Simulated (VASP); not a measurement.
# Relaxation of the cell: which plane-wave cutoff (eV) is enough?

VASP 6.6.1, relaxation of the cell with PBEsol. Wanted: cell volume within 0.2 %; lattice lengths within 0.1 %; shortest distances from each atom, periodic images included within 0.005 Å.

How a row was found: one setting at a time is tightened, the rest of the input stays as it is, and the loosest value from which all tighter runs agree with the tightest within half of the tolerance is taken.

| Material | Cell volume: plane-wave cutoff (eV) | Lattice lengths: plane-wave cutoff (eV) | Shortest distances from each atom, periodic images included: plane-wave cutoff (eV) |
|---|---|---|---|
| MgS (Fm-3m) | 340 | 340 | 300 |
| BaS (Fm-3m) | 340 | 340 | 340 |
| BAs (F-43m) | 370 | 370 | ≤ 320 |
| Re (P6_3/mmc) | 390 | 390 | 390 |
| GaSb (F-43m) | 500 | 500 | 430 |
| Tc (Fm-3m) | 560 | 560 | 460 |
| V (Im-3m) | 560 | 560 | 460 |
| Ti (Im-3m) | 580 | 580 | 480 |

A ≤ means that even the loosest run tried was enough; a > means that the value before the tightest run was still off, so the need isn't settled.

Wall time of the runs: PBEsol relaxation (7 runs), 4.5 to 27 min each on 1 to 8 MPI ranks; PBEsol relaxation with spin-orbit coupling (2 atoms), 45 min on 4 MPI ranks. They ran on various Intel Xeon processors. This isn't a like-for-like benchmark. The hosts were shared with other jobs, which can slow a run.
